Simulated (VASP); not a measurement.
The system is YP.

```
Y P
1.0
     0.00000    2.82600    2.82600
     2.82600    0.00000    2.82600
     2.82600    2.82600    0.00000
Y P
1 1
Cartesian
  2.8260 2.8260 2.8260
  0.0000 0.0000 0.0000
```

- Program: VASP 6.6.1
- Task: single point
- Functional: PBE
- Potentials or basis: VASP PAW PBE potentials, release 64 (Y_sv, P)
- Cutoff: 520 eV
- k mesh: 8 × 8 × 8
- Occupations: fermi-dirac, width 0.05 eV
- Spin: no spin polarisation

On this cell: pressure 0.7 GPa; largest force zero by symmetry; band gap on the k mesh none (metal or under the smearing width).

The same run follows on a disturbed copy (atoms moved at random, drawn with an rms of 0.05 Å):

```
CELL_PARAMETERS angstrom
0.00000 2.82600 2.82600
2.82600 0.00000 2.82600
2.82600 2.82600 0.00000
ATOMIC_POSITIONS crystal
Y 0.48680 0.50409 0.50087
P 0.99391 0.00796 0.99285
```

Task: What does the disturbed cell give?

Result: The energy (extrapolated to zero smearing) moves by +1.5 meV/atom; pressure 0.8 GPa; largest force 0.175 eV/Å; band gap on the k mesh none (metal or under the smearing width).

Forces in eV/Å, atoms in the order of the input:
```
Y   -0.062 -0.013  0.163
P    0.062  0.013 -0.163
```

Stress tensor (GPa, compression positive):
```
0.74 0.00 0.01
0.00 0.73 0.00
0.01 0.00 0.83
```

Cost: of two timed runs behind this (PBE single point; inputs of 2 atoms), the shorter took 17 s of wall time and the longer 1.8 min, on one MPI rank of Intel Xeon Platinum 8559C (Emerald Rapids). Launch command: `mpirun -np 1 vasp_std > vasp.out`. The hosts were shared with other jobs.
